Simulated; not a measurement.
# NiO: the effect of functional

Crystal: NiO.

```xyz
2
Lattice="0.0000 2.0997 2.0997 2.0997 0.0000 2.0997 2.0997 2.0997 0.0000" Properties=species:S:1:pos:R:3 pbc="T T T"
Ni    0.0000    0.0000    0.0000
O     2.0997    2.0997    2.0997
```

The cell isn't the ideal one: volume scaled by 1.02.

Alike in all runs:

- Program: an electronic-structure code
- Task: single point
- Potentials or basis: all-electron LAPW, scalar-relativistic
- Cutoff: 373 eV (chosen from the basis error)
- Basis error allowed: 0.001 eV/atom
- k mesh: 11 × 11 × 11
- Occupations: fermi-dirac, width 0.05 eV
- Spin: collinear spin, ferromagnetic start
- Starting moments: [1.0, 0.0] μB

```tsv
functional	gap on the mesh (eV)	pressure (GPa)	moment (μB)
LDA	?	?	?
PBEsol	none	-9.9	1.56
r2SCAN	1.00	-1.7	2.00
```

**Question.** What does the run with functional LDA give?

**Answer.** gap on the mesh none; pressure -22.9 GPa; moment 0.30 μB.

Caveats: semilocal functionals often make such compounds metallic where correlation or magnetic order opens a gap, which also shifts bond lengths (some runs); a cell with one magnetic atom can't hold antiferromagnetic order, which such compounds often take (some runs); an odd mesh through Γ misses points on the zone boundary, where band edges often lie (some runs).

A gap of «none» marks a metal or a gap under the smearing width.

Runs at the PBE level aren't shown here.

Wall-clock times with 2 atoms in the input: PBEsol single point, 16 s; LDA single point, 33 s; r2SCAN single point, 34 s. They ran on 2 threads of Arm Neoverse V1. Launch command: `dft run input.yaml --threads 2 --pin off --max-ram 6144MiB --backend cpu --events-out ev --progress --plain --runs-dir out`. The times give a sense of scale, and aren't a controlled comparison. The hosts were shared, and the program was a development build.
